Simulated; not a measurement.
Crystal: LuSb.

```xyz
2
Lattice="0.0000 3.0393 3.0393 3.0393 0.0000 3.0393 3.0393 3.0393 0.0000" Properties=species:S:1:pos:R:3 pbc="T T T"
Lu    0.0000    0.0000    0.0000
Sb    3.0393    3.0393    3.0393
```

The cell is a database's computed one.

| Quantity | Value |
| --- | --- |
| Program | unnamed code |
| Task | relaxation of cell and atoms |
| Functional | BLYP |
| Potentials or basis | built-in PAW |
| Cutoff | 420 eV (not typed: the program's choice for these potentials) |
| k mesh | 8 × 8 × 8 |
| Occupations | fermi-dirac, width 0.05 eV |
| Spin | no spin polarisation |

At the start: volume 28.08 Å³/atom.

Question: How do energy, volume and symmetry change on relaxing?

Answer: It ends after 5 steps and the volume is 29.77 Å³/atom (+6.0 %); space group Fm-3m (No. 225, to 0.05 Å).

The path:
| step | energy change (eV) | largest force (eV/Å) | volume (Å³) |
| --- | --- | --- | --- |
| 1 | 0.0000 | 0.0000 | 56.15 |
| 2 | -0.0174 | 0.0000 | 62.18 |
| 3 | -0.0362 | 0.0000 | 59.79 |
| 4 | -0.0364 | 0.0000 | 59.54 |
| 5 | -0.0373 | 0.0000 | 59.54 |

Final structure:
```yaml
crystal:
  lattice:
    - [0.00000, 3.09934, 3.09934]
    - [3.09934, 0.00000, 3.09934]
    - [3.09934, 3.09934, 0.00000]
  atoms:
    - { symbol: Lu, position: [0.00000, 0.00000, 0.00000] }
    - { symbol: Sb, position: [0.50000, 0.50000, 0.50000] }
```

Caveat: the plane-wave basis is chosen anew once the cell has moved, so the energies of steps on either side of that aren't comparable; the PAW data sets come from PBE, with cores solved anew for the run's functional, which leaves a small shift of forces and pressure.

Timing: the BLYP cell relaxation behind this (2 atoms in its input) took 5 s of wall time on 2 threads of Intel Xeon Platinum 8488C (Sapphire Rapids), with a peak memory of 0.39 GiB. The command was `dft run input.yaml --threads 2 --pin off --max-ram 5632MiB --backend cpu --events-out ev --progress --plain --runs-dir out`. The host was shared, and the program was a development build.
